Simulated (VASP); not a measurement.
**Si (a cell with a defect): single point with PBEsol**

The system is Si (a cell with a defect).

```
Si
1.0
     0.00000    8.15550    8.15550
     5.43700    0.00000    5.43700
     5.43700    5.43700    0.00000
Si
23
Cartesian
  2.7329 10.8753 8.1504
  2.7282 8.1537 10.8634
  5.4381 10.8785 10.8626
  0.0108 2.6967 2.6915
  2.7554 5.4271 2.6854
  2.7449 2.6964 5.4188
  5.4475 5.4304 5.4264
  0.0328 5.4594 5.4605
  2.6975 8.1404 5.4663
  2.7021 5.4580 8.1433
  5.4447 8.1569 8.1578
  1.3374 1.3100 1.3019
  4.1481 4.1317 1.2877
  4.1287 1.3152 4.1043
  6.8102 4.0698 4.0652
  1.3793 4.0732 4.0608
  4.0748 6.7984 4.0814
  4.0744 4.0825 6.7914
  6.8030 6.7972 6.7918
  1.2861 6.8787 6.8877
  4.0881 9.5152 6.7836
  4.0894 6.7819 9.5160
  6.8100 9.5173 9.5203
```

```json
{
 "Program": "VASP 6.6.1",
 "Task": "single point",
 "Functional": "PBEsol",
 "Potentials or basis": "VASP PAW PBE potentials, release 64 (Si)",
 "Cutoff": "350 eV",
 "k mesh": "2 × 3 × 3",
 "Occupations": "gaussian, width 0.03 eV",
 "Spin": "collinear spin, ferromagnetic start",
 "Starting moments": "[0.0, 0.0, 0.0, 0.0, 0.0, 0.0, 0.0, 0.0, 0.0, 0.0, 0.0, 0.5, 0.5, 0.5, 0.0, 0.0, 0.0, 0.0, 0.0, 0.5, 0.0, 0.0, 0.0] μB",
 "Fixed moment": "2 μB"
}
```

The pressure is -1.9 GPa. The largest force is 0.020 eV/Å. The net moment is 2.00 μB per cell and the site moments are Si +0.01, +0.03, +0.02, +0.10, +0.11, +0.04, +0.17 μB. The valence electrons inside the program's atomic spheres are Si 1.67, 1.68, 1.69, 1.61, 1.66, 1.63.

Forces in eV/Å, atoms in the order of the input:
```
Si   0.014 -0.007  0.000
Si   0.008 -0.006  0.005
Si   0.003 -0.009 -0.008
Si  -0.009  0.006  0.012
Si  -0.014 -0.001  0.000
Si   0.003  0.005  0.007
Si  -0.007  0.007  0.003
Si   0.003  0.006  0.003
Si   0.003 -0.007 -0.009
Si  -0.005  0.009 -0.004
Si   0.009 -0.010 -0.015
Si  -0.007  0.001 -0.001
Si  -0.009 -0.008  0.013
Si   0.000 -0.001  0.001
Si  -0.009  0.008 -0.003
Si   0.005  0.002 -0.006
Si  -0.009  0.004 -0.001
Si  -0.003 -0.003 -0.003
Si   0.006  0.002  0.014
Si   0.004  0.007  0.002
Si   0.000 -0.004  0.004
Si  -0.001  0.006 -0.013
Si   0.013 -0.005 -0.004
```

Stress tensor (GPa, compression positive):
```
-1.91 -0.21 -0.14
-0.21 -1.87  0.24
-0.14  0.24 -1.92
```

Wall time 2.4 min on 4 MPI ranks on Intel(R) Xeon(R) Platinum 8375C CPU @ 2.90GHz (Ice Lake), on a shared host, peak memory 0.59 GiB a rank.

Caveat: the PAW data sets were made with another functional, which shifts forces and pressure a little; the cell was measured hot, at 618 K; the total moment is fixed, so each spin has its own Fermi level.
